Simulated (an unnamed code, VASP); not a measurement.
## BaO2: VASP beside the unnamed code

```
CELL_PARAMETERS angstrom
-1.92581 1.92581 3.43390
1.92581 -1.92581 3.43390
1.92581 1.92581 -3.43390
ATOMIC_POSITIONS crystal
Ba 0.00000 0.00000 0.00000
O 0.60930 0.60930 0.00000
O 0.39070 0.39070 0.00000
```

Change from the starting cell: volume scaled by 1.04.

Alike in both runs: task single point; functional PBEsol; k mesh 10 × 10 × 10; occupations fermi-dirac, width 0.05 eV; no spin polarisation.

```csv
,VASP,unnamed code
version,VASP 6.6.1,unnamed code
potentials or method,"VASP PAW PBE potentials, release 64 (Ba_sv, O)",unnamed-code PAW
plane-wave cutoff (eV),520,420
valence electrons in the cell,22,22
```

```csv
,VASP,unnamed code,unnamed code less VASP
gap on the k mesh at the Fermi level (eV),2.06,2.17,+0.101
least direct gap on the mesh (eV),2.06,2.17,+0.101
pressure (GPa),-2.8,-4.7,-1.96
largest component of the traceless stress (GPa),0.47,1.06,+0.587
rms of the force components (eV/Å),0.180,0.278,+0.0974
```

Atom by atom the forces differ by 0.097 eV/Å (rms over components).

Caveats: spin-orbit coupling is left out, which moves the levels of the heavy elements; the PAW data sets were made with another functional, which shifts forces and pressure a little (VASP); the pressure holds a Pulay correction of +0.5 GPa for the finite cutoff (unnamed code); the PAW data sets come from PBE, with cores solved anew for the run's functional, which leaves a small shift of forces and pressure (unnamed code). A k mesh can miss the band edges.

Time and hardware:

- unnamed code: 2.8 s of wall time on 2 threads of an AMD EPYC 7R43 (Zen 3), started by `dft run input.yaml --threads 2 --pin off --max-ram 5632MiB --backend cpu --events-out ev --progress --plain --runs-dir out`.

Each time is that of a single run on a shared host, so it is rough. A time includes anything else that the run computed. The unnamed code was a development build.
